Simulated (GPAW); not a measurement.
NaBi in GPAW: the effect of volume over the given one

NaBi:

```xyz
2
Lattice="3.4052 0.0000 0.0000 0.0000 3.4052 0.0000 0.0000 0.0000 4.8671" Properties=species:S:1:pos:R:3 pbc="T T T"
Bi    0.0000    0.0000    0.0000
Na    1.7026    1.7026    2.4336
```

The cell is a database's computed one.

Alike in all runs:

```yaml
Program: GPAW 26.7.0
Task: Fermi surface
Functional: LDA
Potentials_or_basis: the program's PAW data sets (release 1.2.1) made for this functional
Cutoff: 680 eV
Basis: pw
k_mesh: 8 × 8 × 6
Occupations: fermi-dirac, width 0.05 eV
Spin: no spin polarisation
```

Task: One run gave: pressure -0.4 GPa. Which volume over the given one did it use?
A. 0.95
B. 0.8
C. 1.05
D. 0.9
E. 1

Result: A.

```tsv
volume over the given one	pressure (GPa)
1	-2.0
0.95	-0.4
0.9	1.7
0.85	4.6
0.8	8.5
1.05	-3.2
```

Caveats: the cutoff is short for stress and forces, so pressures can be off by a GPa or more.

Time and hardware: 6 timed runs behind this took 28 to 43 s of wall time each (median 38 s), on one thread of AMD EPYC 9R45 (Zen 5). The hosts were shared with other jobs.
